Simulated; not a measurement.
# AlN: energy landscapes

Aim: for AlN, disturb the structure and relax it again and break the symmetry and see whether a relaxation comes back.

Method: DFT PBE, scalar-relativistic, plane waves, PAW.

2 further runs of the same task are left out: 2 set aside as unsound or not needed.

**What was measured.**

A printed reference work, monograph reports, for a bulk crystal of AlN: lattice constant a 3.11197 ± 0.00002 Å.

“Self-assembly of well-separated AlN nanowires directly on sputtered metallic TiN films”, 2019, arxiv:1910.07391 quotes, for a bulk crystal of AlN: lattice constant c 4.9808 Å.

The results are compared with them further down.

## Step 1: The system as given

Symmetry: P6_3mc, No. 186, hexagonal system. The conventional cell has a = 3.130 Å, b = 3.130 Å, c = 5.018 Å, α = 90.00°, β = 90.00°, γ = 120.00°. Al (site symmetry 3m) has 4 N at 1.90 to 1.91 Å in its first shell of neighbours. Around N (site symmetry 3m) lie 4 Al at 1.90 to 1.91 Å.

As a file:

```xyz
8
Lattice="3.1302 0.0000 0.0000 -1.5651 2.7109 0.0000 0.0000 0.0000 10.0360" Properties=species:S:1:pos:R:3 pbc="T T T"
Al    0.0000    1.8072    0.0087
Al    0.0000    1.8072    5.0267
Al    1.5651    0.9036    2.5177
Al    1.5651    0.9036    7.5356
N     0.0000    1.8072    1.9232
N     0.0000    1.8072    6.9412
N     1.5651    0.9036    4.4322
N     1.5651    0.9036    9.4502
```

It is built from the cell relaxed beforehand with the same method (10.65 Å³/atom).

## Step 2: The reference cell

The cell is repeated 2 times, 8 atoms in all. The reference gives a free energy of -3697.0158 eV, pressure 0.00 GPa, largest force 0.000 eV/Å and gap on the mesh 4.03 eV. It was computed beforehand with the settings of the runs below.

## Step 3: The disturbance

All atoms moved at random, sigma 0.02 Å a component. Displacements in the unstrained cell, with the mean shift removed:

| atom | ux (Å) | uy (Å) | uz (Å) |
| --- | --- | --- | --- |
| Al1 | 0.009 | -0.005 | -0.001 |
| Al2 | 0.005 | -0.009 | 0.020 |
| Al3 | -0.021 | 0.044 | 0.007 |
| Al4 | -0.009 | -0.007 | 0.017 |
| N5 | -0.008 | 0.005 | -0.006 |
| N6 | 0.023 | -0.003 | -0.018 |
| N7 | -0.007 | -0.027 | -0.022 |
| N8 | 0.007 | 0.001 | 0.003 |

## Step 4: Single point of the disturbed structure

Input file input.yaml:

```yaml
crystal:
  lattice:
    - [3.1302395629, 0.0, 0.0]
    - [-1.5651197814, 2.7108669814, 0.0]
    - [0.0, 0.0, 10.0359593112]
  atoms:
    - { symbol: Al, position: [0.3352770758, 0.6647770042, 0.0007619373] }
    - { symbol: Al, position: [0.3332195216, 0.6635008793, 0.5028822314] }
    - { symbol: Al, position: [0.667900655, 0.3494380281, 0.2515803542] }
    - { symbol: Al, position: [0.6627044475, 0.3309283436, 0.7525200757] }
    - { symbol: "N", position: [0.3318325247, 0.6686186001, 0.1910708269] }
    - { symbol: "N", position: [0.3403447996, 0.6656940572, 0.6898732378] }
    - { symbol: "N", position: [0.6596281113, 0.3234920254, 0.4394236872] }
    - { symbol: "N", position: [0.6690928645, 0.3335510622, 0.9418876496] }
basis:
  ecutwfc: 420
kpoints:
  mp_grid: { grid: [12, 12, 2] }
hamiltonian:
  xc: pbe
scf:
  occupations: { method: gaussian, width: 0.05 }
output:
  forces: true
  stress: true
  eigenvalues: true
```

On the command line:

```
$ dft run input.yaml --threads 2 --pin off --max-ram 5120MiB --backend cpu --events-out ev --progress --plain --runs-dir out
```

The program printed, cut to the lines that bear on the results:

```text
Warning: RAYON_NUM_THREADS=2 ignored (pool sized by the plan → 2); use --threads N
[...]
Pseudopotentials: kind: paw
Pseudopotential: Al, paw, valence charge 3, recommended cutoff 420 eV (normal), Al.paw
Pseudopotential: N, paw, valence charge 5, recommended cutoff 420 eV (normal), N.paw
Functional definition: PBE
[...]
Crystal: 8 atoms, lattice volume = 85.162 Å³
Basis set: ecut = 420 eV, 1653 PW (Γ), exchange–correlation on 48×48×144 points (8 copies of the dense FFT grid, shifted against one another)
Bands: 24, of which v1, the nominal top of the filled ones, is band 16 counted from 1 (15 counted from 0)
Symmetry: 1 space group operations
Space group: P1 (ITA 1), of the structure as read, at distance tolerance 4.4e-5 Å
k-points: 148 of 288 (time reversal used)
[...]
SCF iter   1: F=—  HF=-3696.966057 eV  |F-HF|=—  |Δ(HF+E_count)|=         —  Δρ=8.57e-4  dr2=6.75e-4  ethr=1.77e-3  ⟨swp⟩=6.5  Hψ=19913  notcnv=0  defer=24
[...]
SCF iter   6: F=-3696.966239 eV  HF=-3696.966239 eV  |F-HF|=2.69e-10  |Δ(HF+E_count)|=   2.41e-8  Δρ=1.77e-6  dr2=1.83e-9  ethr=6.24e-11  ⟨swp⟩=4.5  Hψ=11633  notcnv=0
[...]
SCF converged after 6 iterations
Free energy (F): -3696.966239 eV
[...]
E sigma→0 (E₀):  -3696.966239 eV
Fermi energy:    8.929595 eV
[...]
--- Forces (eV/Å), atoms counted from 1 ---
  atom   1  Al    -0.06338850     0.09926282     0.29031933
  atom   2  Al    -0.11200083    -0.18794986    -0.77725249
  atom   3  Al     0.23603890    -0.57184629    -0.22646203
  atom   4  Al     0.40356076     0.03403033    -0.34721296
  atom   5  N     -0.16150504     0.41435948    -0.07539139
  atom   6  N     -0.41322509    -0.03340821     0.65123481
  atom   7  N      0.11149657     0.32358260     0.63907602
  atom   8  N     -0.00098054    -0.07802624    -0.15439304
[...]
--- Stress (GPa, compression-positive) ---
       -0.388832      -0.852481       0.348823
       -0.852472      -0.924084      -0.444829
        0.348814      -0.444837       1.983947
  P = ⅓ Tr σ = 0.2237 GPa (2.237 kbar)
--- Band table (eV; the first three rows and the last of 148) ---
  k-point 0: bands = ["-8.1299", "-7.2650", "-7.2283", "-6.0150", "1.0143", "3.6079", "3.6168", "6.0429", "6.1036", "6.3555", "6.4203", "6.4568", "6.5226", "6.7896", "6.8529", "6.8996", "10.9595", "13.1640", "13.2222", "13.4973", "17.0116", "17.1096"]
[...]
```

It took 9.5 s on 2 threads of Intel Xeon Platinum 8259CL at 2.50GHz (Skylake/Cascade Lake), shared host; peak memory 0.55 GiB.

## Step 5: Relaxation of the disturbed structure

input.yaml: that of step 4 with these lines changed.

```diff
@@ -26 +26,6 @@
   eigenvalues: true
+relax:
+  adjacent_minimum: "off"
+  f_tol: 0.01
+  max_steps: 80
+  cell: { stress_tol: 0.1 }
```

On the command line:

```
$ dft run input.yaml --threads 2 --pin off --max-ram 5120MiB --backend cpu --events-out ev --progress --plain --runs-dir out
```

The program printed, cut to the lines that bear on the results:

```text
Warning: RAYON_NUM_THREADS=2 ignored (pool sized by the plan → 2); use --threads N
[...]
Pseudopotentials: kind: paw
Pseudopotential: Al, paw, valence charge 3, recommended cutoff 420 eV (normal), Al.paw
Pseudopotential: N, paw, valence charge 5, recommended cutoff 420 eV (normal), N.paw
Functional definition: PBE
[...]
Crystal: 8 atoms, lattice volume = 85.162 Å³
Basis set: ecut = 420 eV, 1653 PW (Γ), exchange–correlation on 48×48×144 points (8 copies of the dense FFT grid, shifted against one another)
Bands: 24, of which v1, the nominal top of the filled ones, is band 16 counted from 1 (15 counted from 0)
Symmetry: 1 space group operations
Space group: P1 (ITA 1), of the structure as read, at distance tolerance 4.4e-5 Å
k-points: 148 of 288 (time reversal used)
[...]
  cell:  # Å, volume = 85.1705 Å³
    - [3.130232946628143, -3.359743140631795e-5, 4.8238638930465486e-6]
    - [-1.5651455694931713, 2.7108562812798978, -6.378920133736452e-6]
    - [1.5465941433738304e-5, -1.4686272808227207e-5, 10.037106508441768]
  atoms:
    - { symbol: Al, position: [0.33333733842004337, 0.6666672222143315, 0.0008712905845961901] }
    - { symbol: Al, position: [0.3333314392439573, 0.6666601111775432, 0.5008719247131334] }
    - { symbol: Al, position: [0.6666566175531428, 0.3333293740904383, 0.2508714097351497] }
    - { symbol: Al, position: [0.6666748432840979, 0.3333416711296435, 0.7508719825248416] }
    - { symbol: N, position: [0.3333254585964647, 0.6666637955420857, 0.1916280778960911] }
    - { symbol: N, position: [0.3333414046507436, 0.6666731544798101, 0.691628526095766] }
    - { symbol: N, position: [0.6666624344261586, 0.33332797672049724, 0.44162858052470877] }
    - { symbol: N, position: [0.6666704638253911, 0.33333669474564925, 0.9416282080257121] }
```

Wall time 57 s (2 threads of Intel Xeon Platinum 8259CL at 2.50GHz (Skylake/Cascade Lake), shared host); peak memory 0.61 GiB.

The steps of the relaxation:

```csv
step,E - E(step 1) (eV/cell),largest force component (eV/Å),pressure (GPa),volume (Å³)
1,0.0000,0.7772,0.22,85.16
2,-0.0305,0.3994,0.07,85.19
3,-0.0495,0.0175,0.00,85.17
4,-0.0496,0.0005,-0.02,85.17
5,-0.0496,0.0005,-0.01,85.17
```

Step 1 is the start. Step 5 repeats the geometry before it on a plane-wave basis chosen anew for that cell, so its energy need not be comparable with the rows above.

|  | before | after | change |
| --- | --- | --- | --- |
| a (Å) | 3.130 | 3.130 | 0.0 % |
| b (Å) | 3.130 | 3.130 | 0.0 % |
| c (Å) | 10.036 | 10.037 | 0.0 % |
| volume (Å³/atom) | 10.65 | 10.65 | 0.0 % |
| shortest distance (Å) | 1.877 | 1.903 | +1.4 % |
| space group (0.01 Å) | P1 | P6_3mc | changed |

## Step 6: The undisturbed cell

Input file input.yaml:

```yaml
crystal:
  lattice:
    - [3.1302395629, 0.0, -5.0179796556]
    - [3.1302395629, 0.0, 5.0179796556]
    - [-3.1302395629, -5.4217339628, 0.0]
  atoms:
    - { symbol: Al, position: [0.8324689746, 0.8341976921, 0.1666666667] }
    - { symbol: Al, position: [0.3324689746, 0.3341976921, 0.1666666667] }
    - { symbol: Al, position: [0.8324689746, 0.8341976921, 0.6666666667] }
    - { symbol: Al, position: [0.3324689746, 0.3341976921, 0.6666666667] }
    - { symbol: Al, position: [0.9158023079, 0.4175310254, 0.3333333333] }
    - { symbol: Al, position: [0.4158023079, 0.9175310254, 0.3333333333] }
    - { symbol: Al, position: [0.9158023079, 0.4175310254, 0.8333333333] }
    - { symbol: Al, position: [0.4158023079, 0.9175310254, 0.8333333333] }
    - { symbol: "N", position: [0.6416976921, 0.0249689746, 0.1666666667] }
    - { symbol: "N", position: [0.1416976921, 0.5249689746, 0.1666666667] }
    - { symbol: "N", position: [0.6416976921, 0.0249689746, 0.6666666667] }
    - { symbol: "N", position: [0.1416976921, 0.5249689746, 0.6666666667] }
    - { symbol: "N", position: [0.7250310254, 0.6083023079, 0.3333333333] }
    - { symbol: "N", position: [0.2250310254, 0.1083023079, 0.3333333333] }
    - { symbol: "N", position: [0.7250310254, 0.6083023079, 0.8333333333] }
    - { symbol: "N", position: [0.2250310254, 0.1083023079, 0.8333333333] }
basis:
  ecutwfc: 420
kpoints:
  mp_grid: { grid: [6, 6, 6] }
hamiltonian:
  xc: pbe
scf:
  occupations: { method: gaussian, width: 0.05 }
output:
  forces: true
  stress: true
  eigenvalues: true
```

On the command line:

```
$ dft run input.yaml --threads 2 --pin off --max-ram 5120MiB --backend cpu --events-out ev --progress --plain --runs-dir out
```

The program printed:

```text
Warning: RAYON_NUM_THREADS=2 ignored (pool sized by the plan → 2); use --threads N
Engine: dft, x86_64-unknown-linux-gnu
Pseudopotentials: kind: paw
Pseudopotential: Al, paw, valence charge 3, recommended cutoff 420 eV (normal), Al.paw
Pseudopotential: N, paw, valence charge 5, recommended cutoff 420 eV (normal), N.paw
Functional definition: PBE
  parameter kappa = 0.804
  parameter beta = 0.06672455060314922
  exchange = pbe_x(kappa = kappa, mu = beta*pi^2/3)
  correlation = pbe_c(beta = beta)
Crystal: 16 atoms, lattice volume = 170.324 Å³
Basis set: ecut = 420 eV, 3357 PW (Γ), exchange–correlation on 80×80×90 points (8 copies of the dense FFT grid, shifted against one another)
Bands: 48, of which v1, the nominal top of the filled ones, is band 32 counted from 1 (31 counted from 0)
Symmetry: 16 space group operations
Space group: P63mc (ITA 186), of the structure as read, at distance tolerance 5.5e-5 Å
k-points: 46 of 216 (time reversal used)
Non-local potential: Al, projectors of the file, l = 0: 2, l = 1: 2, l = 2: 1
Non-local potential: N, projectors of the file, l = 0: 2, l = 1: 2, l = 2: 1
PAW form: soft (Blöchl's): semilocal exchange-correlation on the pseudo side does not see the compensation charge
PAW one-centre angular grid: Al, 110 points (default); XC on 64 Gauss nodes
PAW one-centre angular grid: N, 110 points (default); XC on 64 Gauss nodes
Initial density: superposition of atomic densities (neutral atoms: chi_scale 0, normalization atom), corrected by the library's trained network
Initial wavefunctions: pseudopotential atomic-orbital guess
Functional: x = pbe(κ = 0.804, μ = 0.2195149727645171), c = pbe(β = 0.06672455060314922)
SCF iter   1: F=—  HF=-7394.031210 eV  |F-HF|=—  |Δ(HF+E_count)|=         —  Δρ=8.05e-4  dr2=5.02e-4  ethr=1.77e-3  ⟨swp⟩=6.8  Hψ=10502  notcnv=0  defer=79
preconditioner: auto → Resta (q_TF=auto, 2.318 Å⁻¹)  ε∞=4.1  [insulator: Δε(μ)=4.030 eV  Ē_g=12.983 eV  σ=0.050 eV  W_gap=1.00  n_scr=34 (ndim 8)  ℏωp=22.8 eV  f_vac=0.000  D(μ)=0.00/eV (n_scr^D=0)  ε∞_Penn≈4.1]
SCF iter   2: F=—  HF=-7394.031252 eV  |F-HF|=—  |Δ(HF+E_count)|=   4.22e-5  Δρ=4.35e-4  dr2=1.16e-4  ethr=7.85e-7  ⟨swp⟩=2.0  Hψ=3897  notcnv=0  defer=148
SCF iter   3: F=—  HF=-7394.031619 eV  |F-HF|=—  |Δ(HF+E_count)|=   3.66e-4  Δρ=8.36e-5  dr2=9.54e-6  ethr=1.82e-7  ⟨swp⟩=2.3  Hψ=3253  notcnv=0
automatic band count: iteration 3 solves 41 bands in place of 48: the levels show a gap, and the empty bands left out lie too high to hold charge; the band table lists the bands solved (type scf.n_extra_bands for more)
SCF iter   4: F=—  HF=-7394.031827 eV  |F-HF|=—  |Δ(HF+E_count)|=   2.08e-4  Δρ=1.98e-5  dr2=2.79e-7  ethr=1.49e-8  ⟨swp⟩=2.0  Hψ=3290  notcnv=0
iter 5 did not close the SCF: its close was put off for the readings that it lacked (scf_convergence_deferred on its scf_iter line)
SCF iter   5: F=-7394.031827 eV  HF=-7394.031827 eV  |F-HF|=7.39e-8  |Δ(HF+E_count)|=   4.06e-7  Δρ=8.03e-6  dr2=8.74e-8  ethr=4.36e-10  ⟨swp⟩=2.0  Hψ=3290  notcnv=0
SCF iter   6: F=-7394.031827 eV  HF=-7394.031827 eV  |F-HF|=4.97e-10  |Δ(HF+E_count)|=   3.36e-8  Δρ=1.39e-6  dr2=2.35e-9  ethr=1.37e-10  ⟨swp⟩=5.8  Hψ=6317  notcnv=0
SCF 1 converged in 6 iterations: F = -7394.031827 eV  dr2 = 2.35e-9
SCF converged after 6 iterations
Free energy (F): -7394.031827 eV
Harris-Foulkes:  -7394.031827 eV  (|F-HF|=4.97e-10)
Internal energy: -7394.031827 eV  (E = F + TS)
E sigma→0 (E₀):  -7394.031827 eV
Fermi energy:    8.960221 eV
--- Per-component energies (eV) ---
  E_band       = 111.412283
  E_kinetic    = 1269.277604
  E_local      = -1806.432173  (includes V_loc(G=0)·N_el)
  E_nonlocal   = 442.019752
  E_hartree    = 626.566991
  E_xc         = -812.998685
  E_vxc        = -861.518049  (∫ρ·V_xc dr)
  E_paw        = -4760.267787  (= ΣΔE_a)
  E_vpaw       = -185.070427  (= ΣTr[D̂ρ^β])
  E_aug_tail   = 0.000781  (compensation charges beyond the density's cutoff)
  E_ewald      = -2352.198311
  E_smearing   = -0.000000  (= −TS)
  E_closure    = 0.000000  (closes the sum)
  Σ components = -7394.031827   (vs F -7394.031827, Δ=0.00e0)
--- Forces (eV/Å), atoms counted from 1 ---
  atom   1  Al    -0.00000000    -0.00001330    -0.00004955
  atom   2  Al    -0.00000000    -0.00001330    -0.00004955
  atom   3  Al    -0.00000000    -0.00001330    -0.00004955
  atom   4  Al    -0.00000000    -0.00001330    -0.00004955
  atom   5  Al    -0.00000000     0.00001330    -0.00004955
  atom   6  Al     0.00000000     0.00001330    -0.00004955
  atom   7  Al     0.00000000     0.00001330    -0.00004955
  atom   8  Al    -0.00000000     0.00001330    -0.00004955
  atom   9  N     -0.00000000    -0.00002358     0.00004681
  atom  10  N      0.00000000    -0.00002358     0.00004681
  atom  11  N     -0.00000000    -0.00002358     0.00004681
  atom  12  N      0.00000000    -0.00002358     0.00004681
  atom  13  N     -0.00000000     0.00002358     0.00004681
  atom  14  N      0.00000000     0.00002358     0.00004681
  atom  15  N      0.00000000     0.00002358     0.00004681
  atom  16  N     -0.00000000     0.00002358     0.00004681
  max |Σ_I F_I| component: 2.18e-5 eV/Å
--- Stress (GPa, compression-positive) ---
        0.003532      -0.000000       0.000000
       -0.000000       0.003266      -0.000000
        0.000000      -0.000000       0.006316
  P = ⅓ Tr σ = 0.0044 GPa (0.044 kbar)
--- Band table (eV; the first three rows and the last of 46) ---
  k-point 0: bands = ["-8.1119", "-6.2026", "-6.0341", "-5.8416", "-5.8416", "-5.8416", "-5.8416", "-5.5291", "1.0473", "1.4304", "1.4304", "1.4304", "1.4304", "1.5767", "2.8284", "3.6562", "4.8948", "5.2055", "5.5060", "5.5060", "5.5060", "5.5060", "5.6013", "5.6013", "5.6013", "5.6013", "6.1009", "6.1009", "6.2638", "6.7404", "6.7404", "6.9434", "10.9771", "12.1941", "12.1941", "12.1941", "12.1941", "12.7050", "12.7113", "13.4565", "14.9667"]
  k-point 1: bands = ["-8.0254", "-6.4362", "-5.9851", "-5.8479", "-5.8479", "-5.8479", "-5.8479", "-5.4902", "1.1512", "1.5563", "1.5563", "1.5563", "1.5563", "1.8218", "3.0359", "3.2831", "4.9574", "5.0118", "5.0118", "5.0118", "5.0118", "5.5474", "5.6932", "5.8489", "5.8489", "5.8489", "5.8489", "5.9864", "6.3010", "6.3253", "6.7268", "6.9061", "11.4004", "12.4795", "12.4795", "12.4795", "12.4795", "12.8320", "12.9350", "13.8238", "14.9121"]
  k-point 2: bands = ["-7.7734", "-6.9023", "-5.8605", "-5.8605", "-5.8605", "-5.8605", "-5.8513", "-5.5271", "1.4571", "1.8645", "1.8645", "1.8645", "1.8645", "2.4953", "2.6040", "3.6566", "4.3697", "4.3697", "4.3697", "4.3697", "4.6993", "5.1369", "5.4544", "5.7166", "5.9603", "5.9603", "5.9603", "5.9603", "6.0913", "6.4023", "6.6596", "6.7745", "12.2640", "13.1010", "13.1170", "13.1170", "13.1170", "13.1170", "13.5887", "14.5208", "14.7462"]
  k-point 45: bands = ["-6.6360", "-6.6360", "-6.6360", "-6.6360", "-6.2930", "-6.2930", "-5.4534", "-5.4534", "2.4143", "2.4143", "2.9110", "2.9110", "2.9701", "2.9701", "2.9701", "2.9701", "3.4768", "3.4768", "4.1218", "4.1218", "5.1755", "5.1755", "5.3695", "5.3695", "5.3695", "5.3695", "5.5349", "5.5349", "5.9244", "5.9244", "5.9244", "5.9244", "12.6562", "12.6562", "13.3861", "13.3861", "13.3861", "13.3861", "14.7006", "14.7006", "15.7087"]
```

Wall time 11 s (2 threads of Intel Xeon Platinum 8259CL at 2.50GHz (Skylake/Cascade Lake), shared host); peak memory 0.61 GiB.

The cell is repeated 4 times, 16 atoms in all. Reference values: F = -7394.0318 eV; pressure 0.00 GPa; largest force 0.000 eV/Å; gap on the mesh 4.03 eV.

## Step 7: Breaking the symmetry

All atoms moved at random, sigma 0.25 Å a component. Displacements in the unstrained cell, with the mean shift removed:

| atom | ux (Å) | uy (Å) | uz (Å) |
| --- | --- | --- | --- |
| Al1 | 0.138 | -0.099 | -0.165 |
| Al2 | 0.168 | 0.107 | 0.284 |
| Al3 | -0.085 | -0.038 | -0.020 |
| Al4 | 0.313 | 0.051 | -0.009 |
| Al5 | 0.221 | -0.451 | -0.324 |
| Al6 | -0.084 | 0.238 | -0.321 |
| Al7 | -0.056 | 0.203 | -0.052 |
| Al8 | -0.058 | -0.248 | -0.103 |
| N9 | 0.349 | 0.072 | 0.001 |
| N10 | -0.027 | 0.230 | -0.154 |
| N11 | -0.109 | -0.023 | -0.155 |
| N12 | -0.355 | -0.002 | 0.236 |
| N13 | -0.216 | 0.064 | -0.234 |
| N14 | -0.007 | -0.098 | 0.579 |
| N15 | -0.377 | -0.103 | 0.168 |
| N16 | 0.185 | 0.097 | 0.267 |

## Step 8: The disturbed cell, one point

Input file input.yaml:

```yaml
crystal:
  lattice:
    - [3.1302395629, 0.0, -5.0179796556]
    - [3.1302395629, 0.0, 5.0179796556]
    - [-3.1302395629, -5.4217339628, 0.0]
  atoms:
    - { symbol: Al, position: [0.8801140823, 0.8490135066, 0.1849081313] }
    - { symbol: Al, position: [0.3211534705, 0.3794091275, 0.1468970143] }
    - { symbol: Al, position: [0.824398343, 0.8221154595, 0.6736132784] }
    - { symbol: Al, position: [0.3785228109, 0.3785339473, 0.6571987126] }
    - { symbol: Al, position: [1.0249261023, 0.4621836684, 0.4165426524] }
    - { symbol: Al, position: [0.4125409664, 0.8502080045, 0.2894230623] }
    - { symbol: Al, position: [0.8932258989, 0.3846717904, 0.7959280157] }
    - { symbol: Al, position: [0.4397027503, 0.920990298, 0.8791126858] }
    - { symbol: "N", position: [0.6906983657, 0.0742355909, 0.1533453546] }
    - { symbol: "N", position: [0.1315169057, 0.4841114964, 0.1243310694] }
    - { symbol: "N", position: [0.6418723069, -0.0056985255, 0.6709946066] }
    - { symbol: "N", position: [0.0616484403, 0.4918648927, 0.6669996463] }
    - { symbol: "N", position: [0.7079446464, 0.544566098, 0.3214912519] }
    - { symbol: "N", position: [0.175203376, 0.1739083368, 0.3514287264] }
    - { symbol: "N", position: [0.6575476415, 0.574348882, 0.8524003908] }
    - { symbol: "N", position: [0.2189838928, 0.1555374265, 0.8153854013] }
basis:
  ecutwfc: 420
kpoints:
  mp_grid: { grid: [6, 6, 6] }
hamiltonian:
  xc: pbe
scf:
  occupations: { method: gaussian, width: 0.05 }
output:
  forces: true
  stress: true
  eigenvalues: true
```

On the command line:

```
$ dft run input.yaml --threads 2 --pin off --max-ram 5120MiB --backend cpu --events-out ev --progress --plain --runs-dir out
```

The program printed, cut to the lines that bear on the results:

```text
Warning: RAYON_NUM_THREADS=2 ignored (pool sized by the plan → 2); use --threads N
[...]
Pseudopotentials: kind: paw
Pseudopotential: Al, paw, valence charge 3, recommended cutoff 420 eV (normal), Al.paw
Pseudopotential: N, paw, valence charge 5, recommended cutoff 420 eV (normal), N.paw
Functional definition: PBE
[...]
Crystal: 16 atoms, lattice volume = 170.324 Å³
Basis set: ecut = 420 eV, 3357 PW (Γ), exchange–correlation on 80×80×90 points (8 copies of the dense FFT grid, shifted against one another)
Bands: 48, of which v1, the nominal top of the filled ones, is band 32 counted from 1 (31 counted from 0)
Symmetry: 1 space group operations
Space group: P1 (ITA 1), of the structure as read, at distance tolerance 5.5e-5 Å
k-points: 112 of 216 (time reversal used)
[...]
SCF iter   7: F=-7373.367235 eV  HF=-7373.367235 eV  |F-HF|=6.47e-10  |Δ(HF+E_count)|=   1.52e-8  Δρ=1.39e-6  dr2=3.76e-9  ethr=1.56e-10  ⟨swp⟩=9.6  Hψ=18826  notcnv=0
[...]
SCF converged after 7 iterations
Free energy (F): -7373.367235 eV
[...]
E sigma→0 (E₀):  -7373.367235 eV
Fermi energy:    8.575396 eV
[...]
--- Forces (eV/Å), atoms counted from 1 ---
  atom   1  Al    -4.69127839     1.41262113     1.47564473
  atom   2  Al    -0.18431615     0.17105249   -17.09076726
  atom   3  Al     1.84879692     0.70263271    -2.50122772
  atom   4  Al   -14.58885063     8.89869303     4.05936614
  atom   5  Al     2.56187745    18.01743741     2.40806964
  atom   6  Al     3.81122611    -2.70367658     0.97198020
  atom   7  Al   -13.02665716    -7.48614193     3.06173079
  atom   8  Al     0.34144785     6.49240334     3.98790892
[...]
--- Stress (GPa, compression-positive) ---
       23.246204      -1.738835      -8.874782
       -1.738873      48.590527       9.260348
       -8.874796       9.260371      24.839305
  P = ⅓ Tr σ = 32.2253 GPa (322.253 kbar)
--- Band table (eV; the first three rows and the last of 112) ---
[...]
```

It took 32 s on 2 threads of Intel Xeon Platinum 8259CL at 2.50GHz (Skylake/Cascade Lake), shared host; peak memory 0.94 GiB.

[end of part 1 of 2]
